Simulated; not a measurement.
Here are 2 structures of Na3P, each relaxed with r2SCAN. Computed values for non-magnetic cells; some structures come from databases, others from prototypes and may be hypothetical.

BiF3 type:
Space group Fm-3m (No. 225). a = 6.916 Å, b = 6.916 Å, c = 6.916 Å, α = 90.00°, β = 90.00°, γ = 90.00°

| atom | site | symmetry | x | y | z |
| --- | --- | --- | --- | --- | --- |
| Na | 8c | -43m | 0.2500 | 0.7500 | 0.7500 |
| Na | 4b | m-3m | 0.5000 | 0.0000 | 0.0000 |
| P | 4a | m-3m | 0.0000 | 0.0000 | 0.0000 |

database P6_3/mmc (8 atoms):
Space group P6_3/mmc (No. 194). a = 4.929 Å, b = 4.929 Å, c = 8.774 Å, α = 90.00°, β = 90.00°, γ = 120.00°

| atom | site | symmetry | x | y | z |
| --- | --- | --- | --- | --- | --- |
| Na | 2b | -6m2 | 0.0000 | 0.0000 | 0.2500 |
| Na | 4f | 3m. | 0.3333 | 0.6667 | 0.5806 |
| P | 2c | -6m2 | 0.3333 | 0.6667 | 0.2500 |

**Question.** Which is lowest in energy with r2SCAN, and by how much?

**Answer.** Among these cells the lowest with r2SCAN is database P6_3/mmc (8 atoms), 51 meV an atom below the next, BiF3 type. Other structures, not computed here, could lie lower.

**Question.** Does the order change among the functionals that relaxed these cells?

**Answer.** Not for the lowest cell. PBEsol, LDA, PBE agree on the lowest cell. PBEsol: BiF3 type 48, database P6_3/mmc (8 atoms) 0 meV an atom. LDA: BiF3 type 44, database P6_3/mmc (8 atoms) 0 meV an atom.

**Question.** What gaps does HSE06 give on these cells?

**Answer.** BiF3 type: 1.37 d (Γ); database P6_3/mmc (8 atoms): 1.10 d (Γ) (eV; d direct, i indirect).

**Question.** What gaps does PBE give on these cells?

**Answer.** BiF3 type: 0.69 d (Γ); database P6_3/mmc (8 atoms): 0.48 d (Γ) (eV; d direct, i indirect).

The meshes of the hybrids are coarse, so their gaps aren't converged to the digits shown.

Time and hardware: 18 timed runs behind this (inputs of 4 to 8 atoms) needed 4.2 s to 2.6 min of wall time each (median 9.9 s), on 2 threads of AMD EPYC 7R13 (Zen 3) or Arm Neoverse N1, plus one NVIDIA H100 GPU for 2 of the runs. Of these: PBE band structure (2 runs), 4.2 to 6.5 s each on 2 threads; HSE06 single point (2 runs), 32 to 56 s each on 2 threads, plus one NVIDIA H100 GPU for one of the runs. The times give a sense of scale, and aren't a controlled comparison. The hosts were shared, so the times are rough. The program was a development build.
